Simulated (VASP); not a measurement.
Crystal: InAs.

```
CELL_PARAMETERS angstrom
4.31140 0.00000 0.00000
-2.15570 3.73378 0.00000
0.00000 0.00000 7.08879
ATOMIC_POSITIONS crystal
In 0.33333 0.66667 0.00059
In 0.66667 0.33333 0.50059
As 0.33333 0.66667 0.37491
As 0.66667 0.33333 0.87491
```

Measurements of this composition are mostly on another form, of space group No. 216.

* Program: VASP 6.6.1
* Task: relaxation of cell and atoms
* Functional: BEEF-vdW
* Potentials or basis: VASP PAW PBE potentials, release 64 (In_d, As)
* Cutoff: 600 eV
* k mesh: 7 × 7 × 4
* Occupations: fermi-dirac, width 0.05 eV
* Spin: no spin polarisation

At the start: pressure 3.1 GPa; volume 28.53 Å³/atom.

Problem. How do energy, volume and symmetry change on relaxing?

Solution. Over 9 steps the energy falls by 15.9 meV/atom and the volume is 30.27 Å³/atom (+6.1 %); space group P6_3mc (No. 186, to 0.05 Å).

The path:
```tsv
step	energy change (eV)	largest force (eV/Å)	pressure (GPa)	volume (Å³)
1	0.0000	0.0204	3.11	114.11
2	-0.0577	0.0076	-2.03	123.50
3	-0.0635	0.0016	0.08	120.77
4	-0.0636	0.0005	0.06	120.90
5	-0.0635	0.0018	-0.18	121.43
6	-0.0636	0.0004	0.06	121.04
7	-0.0636	0.0017	-0.08	121.24
8	-0.0636	0.0038	0.10	121.00
9	-0.0636	0.0004	-0.02	121.09
```

Final structure:
```xyz
4
Lattice="4.3968 0.0000 0.0000 -2.1984 3.8077 0.0000 0.0000 0.0000 7.2331" Properties=species:S:1:pos:R:3 pbc="T T T"
In    0.0000    2.5385    0.0050
In    2.1984    1.2692    3.6215
As    0.0000    2.5385    2.7111
As    2.1984    1.2692    6.3276
```

Caveat: the PAW data sets were made with another functional, which shifts forces and pressure a little.

The BEEF-vdW cell relaxation behind this (4 atoms in its input) took 17 min on one MPI rank of Intel Xeon Platinum 8488C (Sapphire Rapids). Launch command: `mpirun -np 1 vasp_std > vasp.out`. The host was shared with other jobs, which can slow a run.
